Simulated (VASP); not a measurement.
Here is a VASP 6.6.1 calculation.

The input INCAR:

```
PREC = Accurate ; ENCUT = 600
EDIFF = 1E-7 ; ISMEAR = 0
SIGMA = 0.05 ; LREAL = F
LASPH = T ; NELM = 60
ALGO = Normal ; ISIF = 3
LWAVE = F ; LCHARG = F
GGA = PE ; IBRION = 2
NSW = 80 ; EDIFFG = -0.01
```

Contents of KPOINTS:

```
Automatic mesh
0
Gamma
  16 16 14
```

File POSCAR:

```
CrB2
1.0
    2.9700000000      0.0000000000      0.0000000000
   -1.4850000000      2.5720954492      0.0000000000
    0.0000000000      0.0000000000      3.0700000000
Cr B
1 2
Direct
    0.0000000000      0.0000000000      0.0000000000
    0.3333333333      0.6666666667      0.5000000000
    0.6666666667      0.3333333333      0.5000000000
```

Potentials or basis: VASP PAW PBE potentials, release 64 (Cr_pv, B).

Command:

```bash
$ cat potpaw_PBE.64/Cr_pv/POTCAR potpaw_PBE.64/B/POTCAR > POTCAR
$ mpirun -np 1 vasp_std > vasp.out
```

Task: Estimate the relaxed cell.

Result: a = 2.976 Å, b = 2.976 Å, c = 2.937 Å, α = 90.00°, β = 90.00°, γ = 120.00°.

Task: Predict the space group after relaxing (to 0.05 Å).

Result: P6/mmm (No. 191).

Task: Estimate the relaxed volume.

Result: 7.51 Å³/atom.

Task: What does it give for the band gap on the k mesh?

Result: None (metal or under the smearing width).

The path:
```tsv
step	energy change (eV)	largest force (eV/Å)	pressure (GPa)	volume (Å³)
1	0.0000	0.0000	-8.80	23.45
2	-0.0148	0.0000	8.73	22.02
3	-0.0273	0.0000	1.19	22.58
4	-0.0375	0.0000	0.76	22.54
5	-0.0417	0.0000	0.39	22.49
6	-0.0417	0.0000	0.40	22.50
7	-0.0417	0.0000	-0.49	22.57
8	-0.0417	0.0000	0.01	22.53
```

Spin polarisation is off, so any magnetic state and its effect on volume and gap are missing.

The PBE cell relaxation behind this (3 atoms in its input) took 2.3 min of wall time on one MPI rank of Intel Xeon 6975P-C (Granite Rapids). The host was shared, so the time is rough.
